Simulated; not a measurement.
NbAs2: how the plane-wave cutoff moves the results

All numbers below come from DFT PBE, scalar-relativistic, plane waves, PAW.

```cif
data_structure
_symmetry_space_group_name_H-M 'P 1'
_symmetry_Int_Tables_number 1
_cell_length_a 4.9187
_cell_length_b 4.9527
_cell_length_c 7.6988
_cell_angle_alpha 116.591
_cell_angle_beta 116.989
_cell_angle_gamma 40.595
_cell_volume 107.02
loop_
_atom_site_label
_atom_site_type_symbol
_atom_site_fract_x
_atom_site_fract_y
_atom_site_fract_z
_atom_site_occupancy
Nb1 Nb 0.82867 0.83082 0.30066 1
Nb2 Nb 0.15412 0.11459 0.67106 1
As1 As 0.07794 0.22207 0.03517 1
As2 As 0.82057 0.89548 0.96386 1
As3 As 0.58325 0.57091 0.36769 1
As4 As 0.42535 0.38182 0.63751 1
```

```
Γ-centred k-mesh               : 10×10×4
occupation rule                : Gaussian smearing, 0.1 eV
spin treatment                 : unpolarised
valence charge of the PAW sets : Nb 13, As 15
```

The atoms are held and the plane-wave cutoff is swept. Energies are extrapolated to zero smearing and count from the reference run, 600 eV. The cell was strained and its atoms displaced at random, so that forces don't vanish. Pressure is positive in compression and holds a correction for the finite cutoff (Pulay stress).

Times are rough; the reference took 4.3 min on 1 thread of Intel(R) Xeon(R) Processor @ 2.50GHz (Skylake/Cascade Lake) (shared host), peak memory 1.4 GiB.

```
cutoff (eV)  ΔE (meV/atom) P (GPa) largest change of a force component (eV/Å) plane waves at Γ  wall time (s)
        200           3875     2.91                                       0.310               675             78
        250              ?        ?                                           ?                 ?              ?
        300              ?        ?                                           ?                 ?              ?
        350           4.23     4.94                                       0.002              1605            150
        420           0.73     4.92                                       0.001              2105            170
        600           0.00     4.91                                       0.000              3567            260
```

Q: Fill in the withheld rows.

A: The withheld rows:

```
cutoff (eV)  ΔE (meV/atom) P (GPa) largest change of a force component (eV/Å) plane waves at Γ  wall time (s)
        250            572     5.57                                       0.083               957             92
        300           53.8     5.08                                       0.030              1247            110
```